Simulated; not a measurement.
**SCF questions for Si**

The cell (2 atoms) is Si as a measured crystal structure (space group Fd-3m). Source: COD entry 9013107, which need not be the ambient phase.

```xyz
2
Lattice="0.0000 2.7240 2.7240 2.7240 0.0000 2.7240 2.7240 2.7240 0.0000" Properties=species:S:1:pos:R:3 pbc="T T T"
Si    2.7240    2.7240    2.7240
Si    4.0860    4.0860    4.0860
```

Site labels below count the atoms in this order, from 1.

These are results of an electronic-structure code, DFT, PBE, PAW, plane waves, scalar-relativistic, not measurements.

```yaml
Plane-wave_cutoff: 420 eV
k-point_mesh: 8×8×8 (Γ-centred)
Occupations: Fermi–Dirac smearing, 0.05 eV
Valence_electrons: 8
Spin: off
```

The starting density is a sum of atomic densities corrected by a trained network, so it is already close to self-consistency.

Gaps of semilocal functionals run low against measured ones.

Default run: converged in 6 iterations, with a gap of 0.63 eV on the k-mesh. The search for lower states is off, and runs that name a mixer don't switch to direct minimisation.

Problem. What happens with misspelt key scf.mixing.betta?

Solution. Input refused. YAML parse error: error: line 19 column 13: unknown field `betta`, expected one of algorithm, preconditioner, beta, beta_mag, beta_mag_transverse, tau, ndim, q_tf, eps_inf, rho_ref, vacuum_switching, restart, globalisation, spin_hold, negative_modes [...]

Problem. Outcome with Broyden, β 0.5, history 2, no preconditioner (limit 80 iterations)?

Solution. Converged in 4 iterations: the same free energy.

Problem. Change to linear mixing, β 1.0, Kerker (limit 80 iterations). Does it converge, and to what?

Solution. Converged in 5 iterations: the same free energy.

Problem. Rank these settings by the iterations they needed, fewest first.
A. MSR1 mixing, preconditioner LDOS
B. linear mixing, β 1.0, Kerker
C. Broyden, β 0.5, history 2, no preconditioner

Solution. C (4), B (5), A (6).

Timing: 4 of the runs behind this (inputs of 2 atoms) took 0.37 to 0.44 s of wall time each, on 2 threads of Arm Neoverse V2. Launch command: `dft run input.yaml --threads 2 --pin off --max-ram 5120MiB --backend cpu --events-out ev --progress --plain --runs-dir out`. The hosts were shared, and the program was a development build.
